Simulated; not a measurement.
The system is CrBr2.

```
CELL_PARAMETERS angstrom
3.74467 -1.83106 0.00000
3.74467 1.83106 0.00000
-0.72685 0.00000 6.46595
ATOMIC_POSITIONS crystal
Br 0.35423 0.35423 0.76677
Br 0.64577 0.64577 0.23323
Cr 0.00000 0.00000 0.00000
```

The cell is a database's computed one.

Base run:

| Quantity | Value |
| --- | --- |
| Program | unnamed code |
| Functional | r2SCAN |
| Potentials or basis | built-in PAW |
| Cutoff | 500 eV (not typed: the program's choice for these potentials) |
| k mesh | 8 × 8 × 4 |
| Occupations | fermi-dirac, width 0.05 eV |
| Spin | collinear spin, ferromagnetic start |
| Starting moments | [0.0, 0.0, 3.0] μB |
| Hubbard terms | Cr d U = 2 eV |

Its results: band gap on the k mesh 1.86 eV, indirect (least direct gap 2.07 eV); pressure 0.1 GPa; net moment 4.00 μB per cell; site moments Br -0.04; Cr +3.61 μB; largest force 0.089 eV/Å.

Task: After a change of settings the same cell gave: band gap on the k mesh 3.41 eV, indirect (least direct gap 3.57 eV); pressure 2.5 GPa; net moment 4.00 μB per cell; site moments Br -0.06; Cr +3.65 μB; largest force 0.552 eV/Å. Which change was it?
A. hubbard terms from Cr d U = 2 eV to none; hubbard projectors from ortho-atomic (the default) to none
B. hubbard terms from Cr d U = 2 eV to Cr d U = 6 eV
C. functional from r2SCAN to PBE; cutoff from 500 eV (not typed: the program's choice for these potentials) to 420 eV (not typed: the program's choice for these potentials); hubbard terms from Cr d U = 2 eV to none; hubbard projectors from ortho-atomic (the default) to none
D. hubbard terms from Cr d U = 2 eV to Cr d U = 8 eV

Result: D.

Caveats: the magnetic or orbital state may not be the lowest; the PAW data sets come from PBE, with cores solved anew for the run's functional, which leaves a small shift of forces and pressure; the density of states is complete only up to the lowest level of the last band computed.

Cost: 9 timed runs behind this (inputs of 3 atoms) took 16 s to 5.5 min of wall time each (median 1.9 min), on 2 threads of Arm Neoverse N1. For example: PBE single point, 16 s. Launch command: `dft run input.yaml --threads 2 --pin off --max-ram 5632MiB --backend cpu --events-out ev --progress --plain --runs-dir out`. The hosts were shared, and the program was a development build.
